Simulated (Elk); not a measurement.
SnTe under changes of volume

One of the cells (47.091 Å³/atom); the others are scaled copies at fixed shape and fractional positions:

```
Te Sn
1.0
     0.00000    3.61115    3.61115
     3.61115    0.00000    3.61115
     3.61115    3.61115    0.00000
Te Sn
1 1
Direct
  0.25000 0.25000 0.25000
  0.00000 0.00000 0.00000
```

Measurements of this composition are mostly on another form, of space group No. 225.

```yaml
Program: Elk 11.2.3 (patched build)
Functional: PBEsol
Potentials_or_basis: APW+lo converged
rgkmax: 10
k_mesh: 7 × 7 × 7
Occupations: fermi-dirac, width 0.05 eV
Spin: no spin polarisation
```

| volume (Å³/atom) | energy over the lowest point (meV/atom) | gap on the mesh (eV) |
| --- | --- | --- |
| 44.265 | 0.00 | 0.13 |
| 45.207 | 0.78 | 0.19 |
| 46.149 | 4.62 | 0.24 |
| 47.091 | ? | ? |
| 48.033 | 20.50 | 0.33 |
| 48.974 | 32.00 | 0.37 |
| 49.916 | 45.59 | 0.41 |

Q: What does the run at 47.091 Å³/atom give?

A: Energy over the lowest point 11.20 meV/atom; gap on the mesh 0.29 eV.

Worked out: A Birch-Murnaghan fit of order 3 (a polynomial in V^(-2/3)) to the other rows has its minimum at 44.51 Å³/atom with B0 = V·E''(V) = 27 GPa and B' = 3.7. It gives 11.29 meV/atom at 47.091 Å³/atom, against the run's 11.20. A straight line through the other rows of the gap, of slope 2.3 eV per unit of ln V, gives 0.28 eV, against the run's 0.29.

Energies are extrapolated to zero smearing.

Caveats: spin-orbit coupling is left out, which moves the levels of the heavy elements; an odd mesh through Γ misses points on the zone boundary, where band edges often lie; some core charge leaks from the spheres.

Cost: 7 timed runs behind this (PBEsol equation of state; inputs of 2 atoms) needed 2.3 to 2.8 min of wall time each (median 2.5 min), on 2 threads of Arm Neoverse V2. Launch command: `OMP_NUM_THREADS=2 elk`. The hosts were shared with other jobs.
